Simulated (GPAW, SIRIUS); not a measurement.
This is a calculation of AlPt for GPAW 26.7.0 (ASE script). Atoms were shifted at random by some hundredths of an Å from the given cell, which wasn't relaxed again for these runs. The cell comes from a database or a generator and needn't be the stable form of this composition.

The input run.py:

```python
from ase import Atoms
from ase.dft.bandgap import bandgap
from ase.io import write
from ase.units import GPa
from gpaw import GPAW, PW, setup_paths

setup_paths.insert(0, '.')

atoms = Atoms(['Pt', 'Al'],
              cell=[[3.091546, 0.0, 0.0],
                    [0.0, 3.091546, 0.0],
                    [0.0, 0.0, 3.091546]],
              scaled_positions=[[0.506285, 0.519695, 0.490674],
                                [-0.000984, -0.005282, 0.003854]],
              pbc=True)

calc = GPAW(mode=PW(600),
            xc='PBEsol',
            kpts={'size': (9, 9, 9), 'gamma': True},
            occupations={'name': 'fermi-dirac', 'width': 0.05},
            nbands=20,
            convergence={'density': 1e-05, 'energy': 1e-05},
            maxiter=150,
            txt='gpaw.txt')
atoms.calc = calc
energy = atoms.get_potential_energy()
forces = atoms.get_forces()
stress = atoms.get_stress()
calc.write('gs.gpw')
write('result.traj', atoms)
print(f'Energy: {energy:.6f} eV')
print('Forces (eV/A):')
print(forces.round(4))
print('Stress (GPa):', (stress / GPa).round(3))
print('Fermi level:', round(calc.get_fermi_level(), 4), 'eV')
print(f'Gap: {bandgap(calc)[0]:.4f} eV, direct: {bandgap(calc, direct=True)[0]:.4f} eV')
```

Potentials or basis: PAW data sets generated in the run's folder for this functional, pw.

Launch:

```sh
$ gpaw-setup -f PBEsol Al Pt
$ OMP_NUM_THREADS=1 python run.py
```

Set up the same calculation for SIRIUS 7.12.0. Potentials or basis there: PseudoDojo 0.4.1 PBEsol standard (scalar relativistic), cutoff 1152 eV.

As run (cutoffs and basis follow the program's own potentials, and thresholds, step limits or extra output files can differ):

sirius.json

```json
{
  "control": {
    "processing_unit": "cpu",
    "verbosity": 2,
    "num_bands_to_print": 18,
    "print_forces": true,
    "print_stress": true
  },
  "parameters": {
    "electronic_structure_method": "pseudopotential",
    "xc_functionals": ["XC_GGA_X_PBE_SOL", "XC_GGA_C_PBE_SOL"],
    "gk_cutoff": 9.2,
    "pw_cutoff": 18.4,
    "ngridk": [9, 9, 9],
    "shiftk": [0, 0, 0],
    "smearing": "fermi_dirac",
    "smearing_width": 0.0018374661,
    "num_bands": 18,
    "num_mag_dims": 0,
    "num_dft_iter": 100,
    "energy_tol": 1e-08,
    "density_tol": 1e-06
  },
  "iterative_solver": {
    "type": "davidson",
    "min_tolerance": 1e-10
  },
  "mixer": {
    "type": "anderson",
    "beta": 0.7,
    "max_history": 8
  },
  "settings": {
    "tol_ne": 1e-10,
    "pseudo_grid_cutoff": 6.5
  },
  "unit_cell": {
    "lattice_vectors": [
      [5.842175241682, 0.0, 0.0],
      [0.0, 5.842175241682, 0.0],
      [0.0, 0.0, 5.842175241682]
    ],
    "atom_coordinate_units": "lattice",
    "atom_types": ["Pt", "Al"],
    "atom_files": {
      "Al": "Al.json",
      "Pt": "Pt.json"
    },
    "atoms": {
      "Pt": [
        [0.506285, 0.519695, 0.490674]
      ],
      "Al": [
        [-0.000984, -0.005282, 0.003854]
      ]
    }
  }
}
```

Potentials or basis: PseudoDojo 0.4.1 PBEsol standard (scalar relativistic).

Launch:

```bash
$ upf_to_json Al.upf
$ upf_to_json Pt.upf
$ OMP_NUM_THREADS=1 sirius.scf --input=sirius.json --output=out.json --task=0
```

Both were run:

|  | GPAW | SIRIUS |
| --- | --- | --- |
| Pressure | -4.7 GPa | -5.5 GPa |
| Largest force | 0.339 eV/Å | 0.339 eV/Å |

The potentials hold 19 and 21 valence electrons a cell.

Pressure is positive in compression.

Wall times with 2 atoms in the input: PBEsol single point in GPAW, 1.8 min on one thread of Arm Neoverse V2. The times give a sense of scale. The hosts were shared with other jobs, which can slow a run.
